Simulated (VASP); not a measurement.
FeI2:

```
I Fe
1.0
     4.04000    0.00000    0.00000
    -2.02000    3.49874    0.00000
     0.00000    0.00000    6.75000
I Fe
2 1
Direct
  0.66667 0.33333 0.75000
  0.33333 0.66667 0.25000
  0.00000 0.00000 0.00000
```

```yaml
Program: VASP 6.6.1
Task: relaxation of cell and atoms
Functional: vdW-DF-cx
Potentials_or_basis: VASP PAW PBE potentials, release 64 (I, Fe)
Cutoff: 600 eV
k_mesh: 8 × 8 × 4
Occupations: fermi-dirac, width 0.05 eV
Spin: collinear spin, ferromagnetic start
Starting_moments: "[0.0, 0.0, 3.0] μB"
```

At the start: pressure -3.2 GPa; volume 31.80 Å³/atom.

**Question.** Where does the relaxation end?

**Answer.** Over 9 steps the energy falls by 33.7 meV/atom and the volume is 29.68 Å³/atom (-6.7 %); space group P-3m1 (No. 164, to 0.05 Å); moment 4.00 μB per cell.

The path:
```tsv
step	energy change (eV)	largest force (eV/Å)	pressure (GPa)	volume (Å³)
1	0.0000	0.6045	-3.22	95.41
2	-0.0963	0.0482	0.61	86.87
3	-0.0984	0.0444	0.05	87.85
4	-0.0990	0.0437	0.06	87.93
5	-0.0999	0.0405	0.07	88.08
6	-0.1003	0.0369	0.11	88.38
7	-0.1004	0.0373	0.08	88.30
8	-0.1009	0.0275	0.01	88.72
9	-0.1010	0.0195	-0.02	89.04
```

Final structure:
```
I Fe
1.0
     3.92452    0.00000    0.00000
    -1.96226    3.39873    0.00000
     0.00000    0.00000    6.67515
I Fe
2 1
Direct
  0.66667 0.33333 0.75717
  0.33333 0.66667 0.24283
  0.00000 0.00000 0.00000
```

Caveat: the PAW data sets were made with another functional, which shifts forces and pressure a little.

The vdW-DF-cx cell relaxation behind this (3 atoms in its input) took 13 min of wall time on one MPI rank of Intel Xeon 6975P-C (Granite Rapids). The command was `mpirun -np 1 vasp_std > vasp.out`. The host was shared with other jobs.
